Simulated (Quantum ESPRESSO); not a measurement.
# ErN (Fm-3m) in Quantum ESPRESSO: reference runs, part 2 of 2

Quantum ESPRESSO 7.5. The steps go on from the part before.

## Step 4: Single point, PBE, collinear spin, ferromagnetic start, 13.67 Å³/atom

The input, pw.in:

```
&CONTROL
  calculation = 'scf'
  prefix = 'pwscf'
  outdir = './tmp'
  pseudo_dir = './pseudo'
  tprnfor = .true.
  tstress = .true.
  disk_io = 'nowf'
/
&SYSTEM
  ibrav = 0
  nat = 2
  ntyp = 2
  ecutwfc = 60
  ecutrho = 480
  nbnd = 24
  occupations = 'smearing'
  smearing = 'fd'
  degauss = 0.00367493
  nspin = 2
  starting_magnetization(1) = 0.1364
  starting_magnetization(2) = 0
/
&ELECTRONS
  conv_thr = 4d-10
  electron_maxstep = 120
  mixing_beta = 0.3
/
ATOMIC_SPECIES
Er   167.2590 Er.paw.z_22.atompaw.wentzcovitch.v1.2.upf
N     14.0070 N.pbe-n-radius_5.UPF
CELL_PARAMETERS angstrom
   0.0000000000    2.3912885515    2.3912885515
   2.3912885515    0.0000000000    2.3912885515
   2.3912885515    2.3912885515    0.0000000000
ATOMIC_POSITIONS crystal
Er     0.0000000000    0.0000000000    0.0000000000
N      0.5000000000    0.5000000000    0.5000000000
K_POINTS automatic
9 9 9 0 0 0
```

Potentials or basis: SSSP 1.3 efficiency PBE.

Run with:

```sh
$ OMP_NUM_THREADS=1 pw.x -in pw.in > pw.out
```

pw.out:

```text
This program is part of the open-source Quantum ESPRESSO suite
     for quantum simulation of materials; please cite
         "P. Giannozzi et al., J. Phys.:Condens. Matter 21 395502 (2009);
         "P. Giannozzi et al., J. Phys.:Condens. Matter 29 465901 (2017);
         "P. Giannozzi et al., J. Chem. Phys. 152 154105 (2020);
     in publications or presentations arising from this work. More details at

     file Er.paw.z_22.atompaw.wentzcovitch.v1.2.upf: wavefunction(s)  6S 0P 5D 0D 4F 0F renormalized
     Message from routine setup:
     using ibrav=0 with symmetry is DISCOURAGED, use correct ibrav instead

     G-vector sticks info
     --------------------
     sticks:   dense  smooth     PW     G-vecs:    dense   smooth      PW
     Sum        1357     673    211                32743    11575    1989

     Using Slab Decomposition

     bravais-lattice index     =            0
     lattice parameter (alat)  =       6.3907  a.u.
     unit-cell volume          =     184.5536 (a.u.)^3
     number of atoms/cell      =            2
     number of atomic types    =            2
     number of electrons       =        27.00
     number of Kohn-Sham states=           24
     kinetic-energy cutoff     =      60.0000  Ry
     charge density cutoff     =     480.0000  Ry
     scf convergence threshold =      4.0E-10
     mixing beta               =       0.3000
     number of iterations used =            8  plain     mixing
     Exchange-correlation= PBE
                           (   1   4   3   4   0   0   0)

     celldm(1)=   6.390662  celldm(2)=   0.000000  celldm(3)=   0.000000
     celldm(4)=   0.000000  celldm(5)=   0.000000  celldm(6)=   0.000000

     crystal axes: (cart. coord. in units of alat)
               a(1) = (   0.000000   0.707107   0.707107 )
               a(2) = (   0.707107   0.000000   0.707107 )
               a(3) = (   0.707107   0.707107   0.000000 )

     reciprocal axes: (cart. coord. in units 2 pi/alat)
               b(1) = ( -0.707107  0.707107  0.707107 )
               b(2) = (  0.707107 -0.707107  0.707107 )
               b(3) = (  0.707107  0.707107 -0.707107 )

     PseudoPot. # 1 for Er read from file:
     Er.paw.z_22.atompaw.wentzcovitch.v1.2.upf
     Pseudo is Projector augmented-wave + core cor, Zval = 22.0
     Generated using ATOMPAW code
     Shape of augmentation charge: BESSEL
     Using radial grid of 1114 points,  8 beta functions with:
                l(1) =   0
                l(2) =   0
                l(3) =   1
                l(4) =   1
[... 41 lines left out ...]
        k(    6) = (   0.1571348   0.0000000  -0.0000000), wk =   0.0082305
[... 27 lines left out ...]
        k(   34) = (  -0.0000000  -0.4714045   0.6285394), wk =   0.0329218
        k(   35) = (  -0.0785674  -0.3928371   0.7071068), wk =   0.0329218

     Dense  grid:    32743 G-vectors     FFT dimensions: (  45,  45,  45)

     Smooth grid:    11575 G-vectors     FFT dimensions: (  32,  32,  32)

     Generating pointlists ...
     new r_m :   0.2917 (alat units)  1.8640 (a.u.) for type    1
     new r_m :   0.2917 (alat units)  1.8640 (a.u.) for type    2

     Initial potential from superposition of free atoms

     starting charge      26.9958, renormalised to      27.0000
     Starting wfcs are   36 randomized atomic wfcs

     Self-consistent Calculation

     iteration #  1     ecut=    60.00 Ry     beta= 0.30
     Davidson diagonalization with overlap
     ethr =  1.00E-02,  avg # of iterations =  6.5

     total energy              =    -906.10603757 Ry
     estimated scf accuracy    <       0.69015511 Ry
[... 164 lines left out ...]
     iteration # 18     ecut=    60.00 Ry     beta= 0.30
     Davidson diagonalization with overlap
     ethr =  3.11E-12,  avg # of iterations =  1.5

     Magnetic moment per site  (integrated on atomic sphere of radius R)
     atom   1 (R=0.292)  charge= 18.5535  magn=  2.8365
     atom   2 (R=0.292)  charge=  5.1891  magn=  0.1145

     End of self-consistent calculation

 ------ SPIN UP ------------

          k = 0.0000 0.0000 0.0000 (  1459 PWs)   bands (ev):

   -32.4047  -5.8577  -5.8577  -5.8577   2.8587  13.3847  13.4302  13.4302
    13.4302  14.5321  14.5321  14.5321  16.8212  16.8212  16.8212  19.9239
    19.9239  19.9239  20.5032  22.2410  22.2410  28.4460  42.9224  42.9229

          k = 0.0786 0.0786-0.0786 (  1435 PWs)   bands (ev):
[... 199 lines left out ...]
   -32.3024  -6.5790  -6.4282  -6.2281   4.0627  13.4139  13.5397  13.7592
    13.8118  13.9272  14.3088  14.3249  14.5982  14.8917  14.9848  20.3457
    21.6242  24.8931  25.4565  26.4301  29.0415  30.5547  31.7568  34.0864

 ------ SPIN DOWN ----------

          k = 0.0000 0.0000 0.0000 (  1459 PWs)   bands (ev):

   -31.1714  -4.9721  -4.9721  -4.9721   3.0563  15.3070  15.3070  15.3070
    15.9473  15.9473  15.9473  16.8400  17.9704  17.9704  17.9704  20.1791
    20.1791  20.1791  20.7103  22.5526  22.5526  28.7800  43.1996  43.1998

          k = 0.0786 0.0786-0.0786 (  1435 PWs)   bands (ev):
[... 199 lines left out ...]
   -31.0583  -5.7613  -5.5935  -5.3807   4.2881  13.7863  14.7717  14.8715
    15.8093  15.8384  16.1160  16.6311  16.6331  16.7282  17.1255  20.6707
    21.9422  25.2574  25.8984  26.8291  29.3540  30.8996  32.0914  34.3886

     the Fermi energy is    16.6684 ev

!    total energy              =    -906.30262459 Ry
     estimated scf accuracy    <          3.9E-10 Ry
     smearing contrib. (-TS)   =      -0.00503029 Ry
     internal energy E=F+TS    =    -906.29759429 Ry

     The total energy is F=E-TS. E is the sum of the following terms:
     one-electron contribution =    -205.04359534 Ry
     hartree contribution      =     110.56176504 Ry
     xc contribution           =     -38.61423520 Ry
     ewald contribution        =    -284.74265478 Ry
     one-center paw contrib.   =    -488.45887401 Ry

     total magnetization       =     3.00 Bohr mag/cell
     absolute magnetization    =     3.00 Bohr mag/cell

     convergence has been achieved in  18 iterations

     Forces acting on atoms (cartesian axes, Ry/au):

     atom    1 type  1   force =    -0.00000000    0.00000000    0.00000000
     atom    2 type  2   force =     0.00000000   -0.00000000    0.00000000

     Total force =     0.000000     Total SCF correction =     0.000000

     Computing stress (Cartesian axis) and pressure

          total   stress  (Ry/bohr**3)                   (kbar)     P=       63.32
   0.00043042  -0.00000000   0.00000000           63.32       -0.00        0.00
  -0.00000000   0.00043042  -0.00000000           -0.00       63.32       -0.00
  -0.00000000  -0.00000000   0.00043042           -0.00       -0.00       63.32

=------------------------------------------------------------------------------=
   JOB DONE.
=------------------------------------------------------------------------------=
```

It took 1.8 min on 1 thread of Arm Neoverse V1, shared host; peak memory 0.39 GiB.

Results:

| Property | Result |
| --- | --- |
| Free energy | -12330.8754 eV |
| Pressure | 6.3 GPa |
| Band gap on the k mesh | none (metal or under the smearing width) |
| Net moment | 3.00 μB per cell |
| Absolute moment | 3.00 μB per cell |
| Site moments | Er +2.84; N +0.11 μB |
| Valence electrons inside the program's atomic spheres | Er 18.55; N 5.19 |

Caveat: the magnetic or orbital state may not be the lowest; spin-orbit coupling is left out, which moves the levels of the heavy elements; without U or exact exchange the f levels are misplaced, which can close gaps and shift moments and volumes.

## Step 5: Single point, PBE, collinear spin, ferromagnetic start, 13.96 Å³/atom

pw.in, as its differences from that of step 4:

```diff
@@ -32,5 +32,5 @@
 CELL_PARAMETERS angstrom
-   0.0000000000    2.3912885515    2.3912885515
-   2.3912885515    0.0000000000    2.3912885515
-   2.3912885515    2.3912885515    0.0000000000
+   0.0000000000    2.4077807179    2.4077807179
+   2.4077807179    0.0000000000    2.4077807179
+   2.4077807179    2.4077807179    0.0000000000
 ATOMIC_POSITIONS crystal
```

Run with:

```sh
$ OMP_NUM_THREADS=1 pw.x -in pw.in > pw.out
```

It took 1.7 min on 1 thread of Arm Neoverse V1, shared host; peak memory 0.4 GiB.

Results (log left out):

| Quantity | Value |
| --- | --- |
| Free energy | -12330.8928 eV |
| Pressure | 3.0 GPa |
| Band gap on the k mesh | none (metal or under the smearing width) |
| Net moment | 2.99 μB per cell |
| Absolute moment | 3.00 μB per cell |
| Site moments | Er +2.83; N +0.12 μB |
| Valence electrons inside the program's atomic spheres | Er 18.59; N 5.20 |

Caveat: the magnetic or orbital state may not be the lowest; spin-orbit coupling is left out, which moves the levels of the heavy elements; without U or exact exchange the f levels are misplaced, which can close gaps and shift moments and volumes.

## Step 6: Single point, PBE, collinear spin, ferromagnetic start, 14.24 Å³/atom

pw.in, as its differences from that of step 5:

```diff
@@ -32,5 +32,5 @@
 CELL_PARAMETERS angstrom
-   0.0000000000    2.4077807179    2.4077807179
-   2.4077807179    0.0000000000    2.4077807179
-   2.4077807179    2.4077807179    0.0000000000
+   0.0000000000    2.4240500000    2.4240500000
+   2.4240500000    0.0000000000    2.4240500000
+   2.4240500000    2.4240500000    0.0000000000
 ATOMIC_POSITIONS crystal
```

Potentials or basis: SSSP 1.3 efficiency PBE.

Run with:

```sh
$ OMP_NUM_THREADS=1 pw.x -in pw.in > pw.out
```

Wall time 1.7 min (1 thread of Arm Neoverse V1, shared host); peak memory 0.41 GiB.

Results (log left out):

```yaml
Free_energy: -12330.8987 eV
Pressure: 0.0 GPa
Band_gap_on_the_k_mesh: none (metal or under the smearing width)
Net_moment: 2.99 μB per cell
Absolute_moment: 2.99 μB per cell
Site_moments: Er +2.83; N +0.12 μB
Valence_electrons_inside_the_program's_atomic_spheres: Er 18.63; N 5.21
```

Caveat: the magnetic or orbital state may not be the lowest; spin-orbit coupling is left out, which moves the levels of the heavy elements; without U or exact exchange the f levels are misplaced, which can close gaps and shift moments and volumes.

## Step 7: Single point, PBE, collinear spin, ferromagnetic start, 14.53 Å³/atom

pw.in, as its differences from that of step 6:

```diff
@@ -32,5 +32,5 @@
 CELL_PARAMETERS angstrom
-   0.0000000000    2.4240500000    2.4240500000
-   2.4240500000    0.0000000000    2.4240500000
-   2.4240500000    2.4240500000    0.0000000000
+   0.0000000000    2.4401037791    2.4401037791
+   2.4401037791    0.0000000000    2.4401037791
+   2.4401037791    2.4401037791    0.0000000000
 ATOMIC_POSITIONS crystal
```

Run with:

```sh
$ OMP_NUM_THREADS=1 pw.x -in pw.in > pw.out
```

Wall time 2.4 min (1 thread of Arm Neoverse V1, shared host); peak memory 0.42 GiB.

Results (log left out):

```yaml
Free_energy: -12330.8939 eV
Pressure: -3.0 GPa
Band_gap_on_the_k_mesh: none (metal or under the smearing width)
Net_moment: 2.99 μB per cell
Absolute_moment: 2.99 μB per cell
Site_moments: Er +2.82; N +0.12 μB
Valence_electrons_inside_the_program's_atomic_spheres: Er 18.66; N 5.23
```

Caveat: the magnetic or orbital state may not be the lowest; spin-orbit coupling is left out, which moves the levels of the heavy elements; without U or exact exchange the f levels are misplaced, which can close gaps and shift moments and volumes.

## Step 8: Single point, PBE, collinear spin, ferromagnetic start, 14.81 Å³/atom

pw.in, as its differences from that of step 7:

```diff
@@ -32,5 +32,5 @@
 CELL_PARAMETERS angstrom
-   0.0000000000    2.4401037791    2.4401037791
-   2.4401037791    0.0000000000    2.4401037791
-   2.4401037791    2.4401037791    0.0000000000
+   0.0000000000    2.4559490528    2.4559490528
+   2.4559490528    0.0000000000    2.4559490528
+   2.4559490528    2.4559490528    0.0000000000
 ATOMIC_POSITIONS crystal
```

Run with:

```sh
$ OMP_NUM_THREADS=1 pw.x -in pw.in > pw.out
```

It took 2.3 min on 1 thread of Arm Neoverse V1, shared host; peak memory 0.42 GiB.

The run converged. Its results:

* Free energy: -12330.8797 eV
* Pressure: -5.5 GPa
* Band gap on the k mesh: none (metal or under the smearing width)
* Net moment: 2.99 μB per cell
* Absolute moment: 2.99 μB per cell
* Site moments: Er +2.82; N +0.12 μB
* Valence electrons inside the program's atomic spheres: Er 18.70; N 5.24

Caveat: the magnetic or orbital state may not be the lowest; spin-orbit coupling is left out, which moves the levels of the heavy elements; without U or exact exchange the f levels are misplaced, which can close gaps and shift moments and volumes.

## Step 9: Single point, PBE, collinear spin, ferromagnetic start, 15.10 Å³/atom

pw.in, as its differences from that of step 8:

```diff
@@ -32,5 +32,5 @@
 CELL_PARAMETERS angstrom
-   0.0000000000    2.4559490528    2.4559490528
-   2.4559490528    0.0000000000    2.4559490528
-   2.4559490528    2.4559490528    0.0000000000
+   0.0000000000    2.4715924622    2.4715924622
+   2.4715924622    0.0000000000    2.4715924622
+   2.4715924622    2.4715924622    0.0000000000
 ATOMIC_POSITIONS crystal
```

Potentials or basis: SSSP 1.3 efficiency PBE.

Run with:

```sh
$ OMP_NUM_THREADS=1 pw.x -in pw.in > pw.out
```

Wall time 2.6 min (1 thread of Arm Neoverse V1, shared host); peak memory 0.43 GiB.

The run converged. Its results:

| Property | Result |
| --- | --- |
| Free energy | -12330.8568 eV |
| Pressure | -7.8 GPa |
| Band gap on the k mesh | none (metal or under the smearing width) |
| Net moment | 2.99 μB per cell |
| Absolute moment | 2.99 μB per cell |
| Site moments | Er +2.81; N +0.13 μB |
| Valence electrons inside the program's atomic spheres | Er 18.73; N 5.25 |

Caveat: the magnetic or orbital state may not be the lowest; spin-orbit coupling is left out, which moves the levels of the heavy elements; without U or exact exchange the f levels are misplaced, which can close gaps and shift moments and volumes.

## Step 10: Equation of state, PBE, collinear spin, ferromagnetic start

No new run: the results of the series are fitted here.

What came out:

```
Equilibrium volume                      : 14.25 Å³/atom
Bulk modulus                            : 147 GPa
Pressure derivative of the bulk modulus : 3.8
```

Energy against volume, from the lowest point:
```
volume (Å³/atom)  energy (meV/atom)
          13.389              26.69
          13.674              11.63
          13.959               2.93
          14.244               0.00
          14.529               2.37
          14.814               9.50
          15.098              20.94
```

Caveat: the magnetic or orbital state may not be the lowest; spin-orbit coupling is left out, which moves the levels of the heavy elements; without U or exact exchange the f levels are misplaced, which can close gaps and shift moments and volumes.
